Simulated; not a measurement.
# Na3Sb: the band gap up the ladder of functionals

One table from this session's results is given with a row withheld; the runs are named, their logs left out.

The runs shown are made with an electronic-structure code. PAW datasets, plane waves. No spin polarisation and no zero-point or thermal motion.

### The structure to begin with

The cell was relaxed beforehand with r2SCAN.

Space group P6_3/mmc (No. 194), hexagonal; conventional cell a = 5.328 Å, c = 9.477 Å, 29.12 Å³ an atom. Near Na stand 4 Sb at 3.16–3.46 Å and 7 Na at 3.16–3.46 Å; near Na stand 3 Sb at 3.08 Å and 6 Na at 3.46 Å; near Sb stand 11 Na at 3.08–3.46 Å.

Structure file:

```
Na Sb
1.0
     5.32785    0.00000    0.00000
    -2.66393    4.61405    0.00000
     0.00000    0.00000    9.47745
Na Sb
6 2
Direct
  0.33333 0.66667 0.91687
  0.66667 0.33333 0.41687
  0.00000 0.00000 0.25000
  0.00000 0.00000 0.75000
  0.33333 0.66667 0.58313
  0.66667 0.33333 0.08313
  0.66667 0.33333 0.75000
  0.33333 0.66667 0.25000
```

The first run:

File input.yaml:

```yaml
crystal:
  lattice:
    - [5.3278514876, 0.0, 0.0]
    - [-2.6639257438, 4.6140547359, 0.0]
    - [0.0, 0.0, 9.4774540616]
  atoms:
    - { symbol: Na, position: [0.3333333333, 0.6666666667, 0.916872094] }
    - { symbol: Na, position: [0.6666666667, 0.3333333333, 0.416872094] }
    - { symbol: Na, position: [0.0, 0.0, 0.25] }
    - { symbol: Na, position: [0.0, 0.0, 0.75] }
    - { symbol: Na, position: [0.3333333333, 0.6666666667, 0.583127906] }
    - { symbol: Na, position: [0.6666666667, 0.3333333333, 0.083127906] }
    - { symbol: Sb, position: [0.6666666667, 0.3333333333, 0.75] }
    - { symbol: Sb, position: [0.3333333333, 0.6666666667, 0.25] }
kpoints:
  mp_grid: { grid: [6, 6, 4] }
  band_path:
    path:
      - [[0.0, 0.0, 0.0], [0.5, 4.133105804964e-17, 0.0], [0.3333333333333, 0.3333333333333, 0.0], [0.0, 0.0, 0.0], [0.0, 0.0, 0.5], [0.5, 4.133105804964e-17, 0.5], [0.3333333333333, 0.3333333333333, 0.5], [0.0, 0.0, 0.5]]
      - [[0.5, 4.133105804964e-17, 0.5], [0.5, 4.133105804964e-17, 0.0]]
      - [[0.3333333333333, 0.3333333333333, 0.5], [0.3333333333333, 0.3333333333333, 0.0]]
    npoints: 10
hamiltonian:
  xc: pbe
scf:
  occupations: { method: fermi_dirac, width: 0.02 }
  n_extra_bands: 6
output:
  forces: true
  stress: true
  eigenvalues: true
  write_density: true
  write_potential: true
  elf: true
  volumetric_format: npy
```

Run with:

```console
dft run input.yaml --threads 2 --pin off --max-ram 20275MiB --backend cpu --events-out ev --progress --plain --runs-dir out
```

Among the steps run: Band structure with PBE; Single point with r2SCAN; HSE06 at the same geometry; PBE+SOC at the same geometry; PBE0; LDA.

One of the session's tables, all rows but one given; the rest of the session is left out.

```
  level  gap (eV)
    PBE      0.45
 r2SCAN      0.99
  HSE06         ?
PBE+SOC      0.28
   PBE0      1.55
    LDA      0.34
```

Estimate the missing values for HSE06.

As computed: gap (eV): 1.00. In the column «gap (eV)» it lies between r2SCAN (0.99) and PBE0 (1.55).

Meshes: PBE 6×6×4, r2SCAN 6×6×4, HSE06 6×6×2, PBE+SOC 6×6×4, PBE0 6×6×2, LDA 6×6×4

In words: The gap runs from 0.28 eV (PBE+SOC) to 1.55 eV (PBE0). Against HSE06, PBE is short by 0.55 eV, at 45 % of it, and r2SCAN 98 %. PBE0 lies 0.55 eV above HSE06, which differs from it by screening the long-range exchange.

To keep in mind: Warnings in the runs' records: stress scf threshold loose, stress exchange threshold loose.

Timing: 6 timed runs behind this (inputs of 8 atoms) took 7.9 to 96 s of wall time each (median 17 s), on 2 threads of AMD EPYC 7R13 (Zen 3), plus one NVIDIA H100 GPU for 3 of the runs. Of these: LDA single point, 7.9 s on 2 threads; PBE band structure, 14 s on 2 threads; r2SCAN single point, 17 s on 2 threads; HSE06 single point, 65 s on one NVIDIA H100 GPU, with 2 threads; PBE0 single point, 96 s on one NVIDIA H100 GPU, with 2 threads. Each time covers all that its run computed. The hosts were shared, and the program was a development build.
